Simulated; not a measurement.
HfTe2, 3 atoms in the cell. The structure is trigonal, space group P-3m1 (No. 164). The conventional cell has a = 3.992 Å, b = 3.992 Å, c = 7.032 Å, α = 90.00°, β = 90.00°, γ = 120.00°. Hf (site symmetry -3m) is surrounded by 6 Te at 2.89 Å. Te (site symmetry 3m) is surrounded by 3 Hf at 2.89 Å. The cell is a database's computed one.

- Program: an electronic-structure code
- Task: single point
- Functional: HSE06 form with a typed share of exact exchange
- Potentials or basis: built-in PAW
- Cutoff: 420 eV (not typed: the program's choice for these potentials)
- k mesh: 4 × 4 × 2
- Occupations: fermi-dirac, width 0.05 eV
- Spin: no spin polarisation
- Screening (1/Å): 0.2
- Share of exact exchange: 0.25

Potentials or basis: built-in PAW.

Command:

```bash
$ dft run input.yaml --threads 2 --pin off --max-ram 5632MiB --backend cpu --events-out ev --progress --plain --runs-dir out
```

Hardware: 2 threads of Arm Neoverse V2, on a shared host.

**Question.** How long does it take, and how much memory?

**Answer.** It took 21 s on 2 threads of Arm Neoverse V2 (shared host), peak memory 0.99 GiB. Counts: scf iterations 29, plane waves 1943, k points 8, bands 35.
